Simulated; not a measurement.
An input and the part of its output that reports the observables at the nuclei.

The cell is a computed structure from the Materials Project (it need not be an observed phase), taken as it stands.

```yaml
crystal:
  lattice:
    - [8.07873528, 0.0, 0.0]
    - [0.0, 8.07873528, 0.0]
    - [0.0, 0.0, 3.90662956]
  atoms:
    - { symbol: V, position: [0.86296705, 0.63703295, 0.16920241] }
    - { symbol: V, position: [0.36296705, 0.86296705, 0.83079759] }
    - { symbol: V, position: [0.63703295, 0.13703295, 0.83079759] }
    - { symbol: V, position: [0.13703295, 0.36296705, 0.16920241] }
    - { symbol: O, position: [0.87175365, 0.62824635, 0.76004325] }
    - { symbol: O, position: [0.37175365, 0.87175365, 0.23995675] }
    - { symbol: O, position: [0.62824635, 0.12824635, 0.23995675] }
    - { symbol: O, position: [0.12824635, 0.37175365, 0.76004325] }
    - { symbol: F, position: [0.10122952, 0.60122952, 0.24919057] }
    - { symbol: F, position: [0.65468862, 0.61141164, 0.252386] }
    - { symbol: F, position: [0.38858836, 0.65468862, 0.747614] }
    - { symbol: F, position: [0.88858836, 0.84531138, 0.252386] }
    - { symbol: F, position: [0.15468862, 0.88858836, 0.747614] }
    - { symbol: F, position: [0.60122952, 0.89877048, 0.75080943] }
    - { symbol: F, position: [0.39877048, 0.10122952, 0.75080943] }
    - { symbol: F, position: [0.84531138, 0.11141164, 0.747614] }
    - { symbol: F, position: [0.11141164, 0.15468862, 0.252386] }
    - { symbol: F, position: [0.61141164, 0.34531138, 0.747614] }
    - { symbol: F, position: [0.34531138, 0.38858836, 0.252386] }
    - { symbol: F, position: [0.89877048, 0.39877048, 0.24919057] }
kpoints:
  mp_grid: { grid: [3, 3, 5] }
scf:
  occupations: { method: fermi_dirac, width: 0.02 }
hamiltonian:
  xc: pbe
  pseudopotentials: { kind: paw }
output:
  forces: true
  stress: true
  populations: true
  efg:
    quadrupole_moments_barn: { V: -0.052, O: -0.02558 }
    contact_densities: true
  write_density: true
  write_potential: true
  elf: true
  volumetric_format: npy
```

```sh
dft run input.yaml --threads 1 --pin off --max-ram 2560MiB --backend cpu --events-out ev --progress --plain --runs-dir out
```

Of the output, the block on the nuclei alone is shown; the set-up, the SCF iterations, energies, forces and stress are cut. One atom of each set with nearly equal values is shown.

```
--- PAW observables at the nuclei: V_zz in 10²¹ V/m², potentials from the cell's mean, atoms counted from 1 ---
  atom   1  V  V_zz =    +3.772228   η = 0.9360   by run symmetry: allowed   C_q = -4.7430 MHz
            electrostatic potential = -2682.474233 V   contact ρ = 66017.601962 e/Å³
  atom   5  O  V_zz =    +1.121520   η = 0.6289   by run symmetry: allowed   C_q = -0.6937 MHz
            electrostatic potential = -617.792623 V   contact ρ = 2161.465195 e/Å³
  atom   9  F  V_zz =    -8.523876   η = 0.7425   by run symmetry: allowed
            electrostatic potential = -734.316457 V   contact ρ = 3128.169383 e/Å³
  atom  10  F  V_zz =    +7.233559   η = 0.8369   by run symmetry: allowed
            electrostatic potential = -734.490078 V   contact ρ = 3130.031366 e/Å³
```

Hardware: 1 thread of Arm Neoverse V1 (aarch64; 8 cores open to the job, memory cap 2.5 GiB, no GPU), a shared host with a load of 0.5 a core. Wall time 46 s, CPU time 46 s, peak memory 0.52 GiB.

The largest force is 0.5 eV/Å, so the atoms aren't at the calculated equilibrium and relaxing them would move these values.
